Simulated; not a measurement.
# CrAu4 (I4/m): which magnetic order lies lowest

One table from this session's results is given with a row withheld; the runs are named, their logs left out.

Program: an electronic-structure code. Level of theory: DFT PBE, scalar-relativistic, plane waves, PAW. These are calculated values, not measurements.

## The structure to begin with

The structure is tetragonal, space group I4/m (No. 87). Conventional cell: a = 6.529 Å, b = 6.529 Å, c = 4.084 Å, α = 90.00°, β = 90.00°, γ = 90.00°. Around Cr (site symmetry 4/m) lie 12 Au at 2.89 to 2.92 Å. Around Au (site symmetry m) lie 9 Au at 2.87 to 2.97 Å and 3 Cr at 2.89 to 2.92 Å.

Structure file:

```xyz
5
Lattice="-3.2646 3.2646 2.0419 3.2646 -3.2646 2.0419 3.2646 3.2646 -2.0419" Properties=species:S:1:pos:R:3 pbc="T T T"
Cr    0.0000    0.0000    0.0000
Au    1.3290    3.9317    0.0000
Au    1.9356   -0.6672    2.0419
Au    2.5974    1.3290    0.0000
Au    0.6672    1.9356    2.0419
```

This cell comes from an earlier session at PBE: 17.409 Å³/atom at 0.00 GPa, on a 12×12×12 mesh.

Set-up of the first run:

File input.yaml:

```yaml
crystal:
  lattice:
    - [6.5291762933, 0.0, 0.0]
    - [0.0, 6.5291762933, 0.0]
    - [0.0, 0.0, 4.0837353484]
  atoms:
    - { symbol: Cr, position: [0.0, 0.0, 0.0], spin: 2.0 }
    - { symbol: Au, position: [0.2035514936, 0.6021801124, 0.0] }
    - { symbol: Au, position: [0.2964485064, -0.1021801124, 0.5] }
    - { symbol: Au, position: [0.3978198876, 0.2035514936, 0.0] }
    - { symbol: Au, position: [0.1021801124, 0.2964485064, 0.5] }
    - { symbol: Cr, position: [0.5, 0.5, 0.5], spin: 2.0 }
    - { symbol: Au, position: [0.7035514936, 1.1021801124, 0.5] }
    - { symbol: Au, position: [0.7964485064, 0.3978198876, 1.0] }
    - { symbol: Au, position: [0.8978198876, 0.7035514936, 0.5] }
    - { symbol: Au, position: [0.6021801124, 0.7964485064, 1.0] }
basis:
  ecutwfc: 420
  ecutrho_ratio: 4
kpoints:
  mp_grid: { grid: [6, 6, 8] }
hamiltonian:
  xc: pbe
scf:
  occupations: { method: gaussian, width: 0.05 }
  lower_state_search: "off"
output:
  forces: true
  stress: true
  eigenvalues: true
  populations: true
magnetization:
  spin_polarized: true
```

On the command line:

```bash
dft run input.yaml --threads 4 --pin off --max-ram 10240MiB --backend cpu --events-out ev --progress --plain --runs-dir out
```

Among the steps run: Ferromagnetic, larger cell; Antiferromagnetic, propagation vector (1, -1, -1); Antiferromagnetic, propagation vector (1/2, -1/2, 0); Antiferromagnetic, propagation vector (1/2, 0, -1/2); No spin polarisation.

One table of the session follows, with a row left open; its other results are not shown here.

| order | above the lowest (meV/atom) | largest moment (μB) | pressure (GPa) |
| --- | --- | --- | --- |
| ferromagnetic | ? | ? | ? |
| antiferromagnetic, propagation vector (1, -1, -1) | 0.0 | 3.59 | -0.3 |
| antiferromagnetic, propagation vector (1/2, -1/2, 0) | 4.1 | 3.60 | -0.2 |
| antiferromagnetic, propagation vector (1/2, 0, -1/2) | 17.0 | 3.61 | 0.2 |
| no spin polarisation | 317.4 | 0.00 | -5.6 |

Estimate the missing values for ferromagnetic.

**Answer.** above the lowest (meV/atom): 18.1; largest moment (μB): 3.57; pressure (GPa): 0.0. In the column «above the lowest (meV/atom)» it lies between antiferromagnetic, propagation vector (1/2, 0, -1/2) (17.0) and no spin polarisation (317.4).

The first row is the run of the earlier session that started with parallel moments (-11194.9828 eV/atom).

Limits of these values: Only these orders were tried, at zero temperature; the one found in experiment may not be among them.

Wall time of the runs with 5 to 10 atoms in the input, where recorded: PBE single point (7 runs), 10 s to 1.7 min each; PBE cell relaxation (2 runs), 3.2 to 4.1 min each. They ran on 4 threads of Arm Neoverse V2. The times give a sense of scale, and aren't a controlled comparison. The hosts were shared, so the times are rough. The program was a development build.
